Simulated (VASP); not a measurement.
SiOs under changes of volume

One of the cells (12.931 Å³/atom); the others are scaled copies at fixed shape and fractional positions:

```
Os Si
1.0
     2.95725    0.00000    0.00000
     0.00000    2.95725    0.00000
     0.00000    0.00000    2.95725
Os Si
1 1
Direct
  0.00000 0.00000 0.00000
  0.50000 0.50000 0.50000
```

The cell comes from a database or a generator and needn't be the stable form of this composition.

- Program: VASP 6.6.1
- Functional: PBE
- Potentials or basis: VASP PAW PBE potentials, release 64 (Os, Si)
- Cutoff: 520 eV
- k mesh: 9 × 9 × 9
- Occupations: fermi-dirac, width 0.05 eV
- Spin: no spin polarisation

| volume (Å³/atom) | energy over the lowest point (meV/atom) | pressure (GPa) |
| --- | --- | --- |
| 11.917 | 93.91 | 30.8 |
| 12.170 | 52.07 | 22.1 |
| 12.424 | 23.37 | 14.2 |
| 12.931 | 0.00 | 1.0 |
| 13.185 | 2.88 | -4.5 |
| 13.438 | ? | ? |

**Question.** What does the run at 13.438 Å³/atom give?

**Answer.** Energy over the lowest point 13.89 meV/atom; pressure -9.4 GPa.

Worked out: A Birch-Murnaghan fit of order 3 (a polynomial in V^(-2/3)) to the other rows has its minimum at 12.98 Å³/atom with B0 = V·E''(V) = 294 GPa and B' = 5.0. It gives 13.99 meV/atom at 13.438 Å³/atom, against the run's 13.89, and -dE/dV = -9.4 GPa, against -9.4.

Energies are extrapolated to zero smearing.

Timing: 6 timed runs behind this (PBE equation of state; inputs of 2 atoms) needed 8.8 to 11 s of wall time each (median 9 s), on one MPI rank of Intel Xeon Platinum 8488C (Sapphire Rapids). Launch command: `mpirun -np 1 vasp_std > vasp.out`. The hosts were shared with other jobs, which can slow a run.
